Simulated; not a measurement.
InBi

The computed numbers are results of PBE, scalar-relativistic (no spin polarisation) in a plane-wave PAW code at 420 eV, Γ-centred 8×8×8 mesh, 0.05 eV Gaussian smearing. The datasets are the program's generated set soft_2.

```
CELL_PARAMETERS angstrom
4.98320 0.00000 0.00000
0.00000 4.98320 0.00000
0.00000 0.00000 5.01826
ATOMIC_POSITIONS crystal
In 0.00000 0.00000 0.00000
In 0.50000 0.50000 0.00000
Bi 0.00000 0.50000 0.39350
Bi 0.50000 0.00000 0.60650
```

The chain of runs began from a cell as deposited in COD, expanded in volume. Of that entry: the entry's cell lengths or inner coordinates differ somewhat from later room-temperature determinations.

The cell has space group P4/nmm (read at 0.01 Å). In it the stress is -0.02, -0.02, -0.03, 0.00, 0.00, 0.00 GPa and the largest force component 0.001 eV/Å. Each change below starts from this cell, without further relaxation. Stress is in GPa, positive in compression, in the order xx, yy, zz, yz, xz, xy; energies are counted from the cell above and are free energies with the smearing's entropy, which match forces and stress in a metal.

Question: One atom was moved along a Cartesian axis, and these forces appeared. Which atom, and about how far?
| atom | Fx (eV/Å) | Fy | Fz |
| --- | --- | --- | --- |
| In1 | -0.191 | 0.000 | 0.020 |
| In2 | 0.087 | 0.000 | 0.002 |
| Bi3 | -0.026 | 0.000 | -0.004 |
| Bi4 | 0.129 | 0.000 | -0.018 |

Answer: Atom 1 (In) is moved by 0.08 Å along x; the energy changes by 7.6 meV per cell.

Question: One atom was moved along a Cartesian axis, and these forces appeared. Which atom, and about how far?
```
atom  Fx (eV/Å)      Fy      Fz
 In1      0.000   0.021   0.000
 In2      0.000  -0.047   0.001
 Bi3      0.000  -0.006  -0.001
 Bi4      0.000   0.032  -0.001
```

Answer: Atom 2 (In) is moved by 0.02 Å along y; the energy changes by 0.5 meV per cell.

Question: What stress follows from an engineering strain of -1 % in xy, atoms carried along?

Answer: -0.01, -0.01, -0.02, 0.00, 0.00, 0.21 GPa; the energy changes by 0.8 meV per cell.
The change of the stress over the strain gives a clamped-atom stiffness of about 21 GPa for this component.

Question: What stress follows from an engineering strain of 1 % in yz, atoms carried along?

Answer: -0.02, -0.01, -0.01, -0.34, 0.00, 0.00 GPa; the energy changes by 1.3 meV per cell.
| atom | Fx (eV/Å) | Fy | Fz |
| --- | --- | --- | --- |
| In1 | 0.000 | 0.031 | 0.000 |
| In2 | 0.000 | -0.031 | 0.000 |
| Bi3 | 0.000 | -0.026 | 0.001 |
| Bi4 | 0.000 | 0.026 | -0.001 |
The change of the stress over the strain gives a clamped-atom stiffness of about 34 GPa for this component.
In a harmonic crystal the energy would rise by V(½Cε² − σ₀ε), with σ₀ the stress of the unstrained cell, = 1.3 meV, which matches.

Question: All atoms and the cell are disturbed at random:
```xyz
4
Lattice="5.0291 0.0208 -0.0103 0.0208 4.9077 0.0001 -0.0103 0.0001 4.9477" Properties=species:S:1:pos:R:3 pbc="T T T"
In    0.0131    0.0003    0.0249
In    2.5355    2.4812    0.0390
Bi    0.0588    2.4715    1.9158
Bi    2.4321   -0.0243    2.9578
```
Give the energy change, the stress and the forces.

Answer: 42.3 meV per cell; stress 0.47, 1.40, 1.13, -0.27, -0.26, -0.16 GPa.
```tsv
atom	Fx (eV/Å)	Fy	Fz
In1	-0.132	0.072	-0.289
In2	0.100	-0.101	-0.197
Bi3	-0.149	-0.077	0.316
Bi4	0.181	0.106	0.170
```

Question: All atoms and the cell are disturbed at random:
```
CELL_PARAMETERS angstrom
4.91296 0.02071 -0.03260
0.02071 4.95584 -0.00500
-0.03283 -0.00503 5.06952
ATOMIC_POSITIONS crystal
In 0.00538 0.07710 0.97819
In 0.49422 0.45468 0.04008
Bi 0.97624 0.48839 0.41545
Bi 0.52416 0.97982 0.56627
```
Give the energy change, the stress and the forces.

Answer: 398.3 meV per cell; stress 3.00, 0.92, 0.91, 1.72, 0.58, -0.10 GPa.
| atom | Fx (eV/Å) | Fy | Fz |
| --- | --- | --- | --- |
| In1 | 0.156 | -0.976 | -0.336 |
| In2 | -0.258 | 0.595 | -0.516 |
| Bi3 | 0.287 | 0.559 | 0.554 |
| Bi4 | -0.185 | -0.178 | 0.298 |

 Scalar-relativistic only: spin–orbit splittings of the heavy atoms' levels are missing. The relaxed cell is 4 % larger in volume than the cell of this structure in the Crystallography Open Database (29.88 Å³/atom, 1963).

Timing: 7 timed runs behind this (PBE single point; inputs of 4 atoms) needed 3.1 to 17 s of wall time each (median 11 s), on 4 threads of Intel Xeon 6975P-C (Granite Rapids). Launch command: `dft run input.yaml --threads 4 --pin off --max-ram 7168MiB --backend cpu --events-out ev --progress --plain --runs-dir out`. The hosts were shared, and the program was a development build.
